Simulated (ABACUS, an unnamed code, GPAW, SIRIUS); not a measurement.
One calculation of MnNi3, 4 ways

```xyz
4
Lattice="3.5930 0.0000 0.0000 0.0000 3.5930 0.0000 0.0000 0.0000 3.5930" Properties=species:S:1:pos:R:3 pbc="T T T"
Ni    1.7965    1.7965    0.0000
Ni    1.7965    0.0000    1.7965
Ni    0.0000    1.7965    1.7965
Mn    0.0000    0.0000    0.0000
```

Alike in all runs: task single point; functional PBEsol; k mesh 7 × 7 × 7; occupations fermi-dirac, width 0.05 eV; collinear spin, ferromagnetic start; no spin-orbit coupling. Pressure is positive in compression and, in plane waves, holds the error of the finite cutoff.

| program and potentials | plane-wave cutoff (eV) | notes | pressure (GPa) | net moment per atom (μB) |
| --- | --- | --- | --- | --- |
| unnamed code, all-electron LAPW, scalar-relativistic | - | - | -13.03 | 1.20 |
| GPAW, PAW data sets generated for this functional | 600 | 15.75 valence electrons an atom on average; this data set often lies off other programs | -11.56 | 1.19 |
| SIRIUS, all-electron FP-LAPW, apw+lo standard | - | - | - | 1.20 |
| ABACUS, PseudoDojo NC SR 0.4.1 PBEsol standard, plane waves | 1333 | 17.25 valence electrons an atom on average | -12.61 | 1.22 |

The pressure spans -13.03 (unnamed code, all-electron LAPW, scalar-relativistic) to -11.56 GPa (GPAW, PAW data sets generated for this functional), with all-electron results at -13.03. The net moment per atom spans 1.19 (GPAW, PAW data sets generated for this functional) to 1.22 μB (ABACUS, PseudoDojo NC SR 0.4.1 PBEsol standard, plane waves), with all-electron results at 1.20. The cell lies far from this level's equilibrium. The state is the one that the start led to, which needn't be the lowest.

Differences between rows come from potentials, basis sets and numerical settings, since the functional is the same but for its coding. Runs on potential files found faulty are left out.

All four calculations give a ferromagnet with nearly the same net moment, whereas the pressure depends more on the potentials. The moment is large for a nickel-rich alloy because manganese, with its d shell close to half filling, carries a large exchange-split local moment, while the nearly filled d shell of nickel can add only a little. In this ordered structure each Mn has only Ni as nearest neighbours, which avoids the close Mn–Mn contacts that favour antiparallel coupling and lower the magnetization of disordered alloys. A nearly filled majority-spin d band would probably also explain why the moment responds so weakly to the choice of potential.

The negative pressures show that the cell is stretched and would contract at this level of theory. Contraction would broaden the d bands and probably lower the moment somewhat, so 1.20 μB belongs to this volume rather than to the relaxed crystal. The net moment alone doesn't show how the spin is divided between Mn and Ni.

Wall times with 4 atoms in the input: PBEsol single point in the unnamed code, 16 s on 4 threads. The hosts were shared with other jobs. The unnamed code was a development build.
